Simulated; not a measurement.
## SiRu: distorted cells

Computed with an electronic-structure code, DFT PBEsol, scalar-relativistic, plane waves, PAW.

Settings: cutoff 420 eV, Γ-centred mesh 14×14×14 on the computed 2-atom cell, Gaussian smearing of 0.10 eV; no spin polarisation.

Reference cell:

```
CELL_PARAMETERS angstrom
2.91612 0.00000 0.00000
0.00000 2.91612 0.00000
0.00000 0.00000 2.91612
ATOMIC_POSITIONS crystal
Si 0.50000 0.50000 0.50000
Ru 0.00000 0.00000 0.00000
```

Each variant moves atoms of this cell by the vectors given, if any (Å), and then applies a symmetric strain (tensor components, Cartesian axes). The reference cell isn't relaxed at this level. Energies are per atom at zero smearing, counted from the lowest variant. Pressure is positive in compression.

1. strain (xx yy zz yz xz xy, %) -2.76 -2.76 -2.76 0.00 0.00 0.00
2. strain (xx yy zz yz xz xy, %) -0.36 -0.36 -0.36 0.00 0.00 0.00
3. strain (xx yy zz yz xz xy, %) 1.69 1.69 1.69 0.00 0.00 0.00

| result | ΔE (meV/atom) | P (GPa) |
| --- | --- | --- |
| A | 67.5 | 25.57 |
| B | 0.0 | 1.09 |
| C | 32.8 | -13.78 |

(1) Which variant gave which result?

Results:

(1) A is 1, B is 2, C is 3. The pressure falls as the cell grows: from the smallest volume to the largest the variants are 1, 2, 3.

Run times: 3 timed runs behind this (PBEsol single point; inputs of 2 atoms) needed 5.7 to 6.5 s of wall time each, on one thread (processor not recorded). Launch command: `dft run input.yaml --threads 1 --pin off --max-ram 1331MiB --backend cpu --events-out ev --progress --plain --runs-dir out`. The program was a development build.
